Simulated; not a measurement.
## CuCl under changes of volume

One of the cells (21.250 Å³/atom); the others are scaled copies at fixed shape and fractional positions:

```
Cu Cl
1.0
     3.91000    0.00000    0.00000
    -1.95500    3.38616    0.00000
     0.00000    0.00000    6.42000
Cu Cl
2 2
Cartesian
  1.9550 1.1287 3.2100
  0.0000 2.2574 0.0000
  1.9550 1.1287 5.6817
  0.0000 2.2574 2.4717
```

```yaml
Program: an electronic-structure code
Functional: LDA
Potentials_or_basis: built-in PAW
Cutoff: "420 eV (not typed: the program's choice for these potentials)"
k_mesh: 8 × 8 × 4
Occupations: fermi-dirac, width 0.05 eV
Spin: no spin polarisation
```

```tsv
volume (Å³/atom)	energy over the lowest point (meV/atom)	pressure (GPa)	gap on the mesh (eV)	largest force (eV/Å)
19.975	0.00	-6.5	0.40	0.063
20.400	18.32	-7.3	0.36	0.043
20.825	38.48	-7.9	0.33	0.025
21.250	60.21	-8.5	0.30	0.009
21.675	83.28	-8.9	0.27	0.006
22.100	?	?	?	?
22.525	132.65	-9.6	0.22	0.031
```

What does the run at 22.100 Å³/atom give?

Energy over the lowest point 107.49 meV/atom; pressure -9.3 GPa; gap on the mesh 0.25 eV; largest force 0.019 eV/Å.

Worked out: A Birch-Murnaghan fit of order 3 (a polynomial in V^(-2/3)) to the other rows has no minimum within the range. It gives 107.49 meV/atom at 22.100 Å³/atom, against the run's 107.49, and -dE/dV = -9.3 GPa, against -9.3. A straight line through the other rows of the gap, of slope -1.49 eV per unit of ln V (its deformation potential), gives 0.24 eV, against the run's 0.25.

Energies are extrapolated to zero smearing.

Caveats: the PAW data sets come from PBE, with cores solved anew for the run's functional, which leaves a small shift of forces and pressure.

Cost: 7 timed runs behind this (LDA single point; inputs of 4 atoms) needed 3.9 to 6 s of wall time each (median 4.1 s), on one thread of Intel Xeon at 2.3 GHz. Launch command: `dft run input.yaml --threads 1 --pin off --max-ram 3584MiB --backend cpu --events-out ev --progress --plain --runs-dir out`. The hosts were shared with other jobs. The program was a development build.
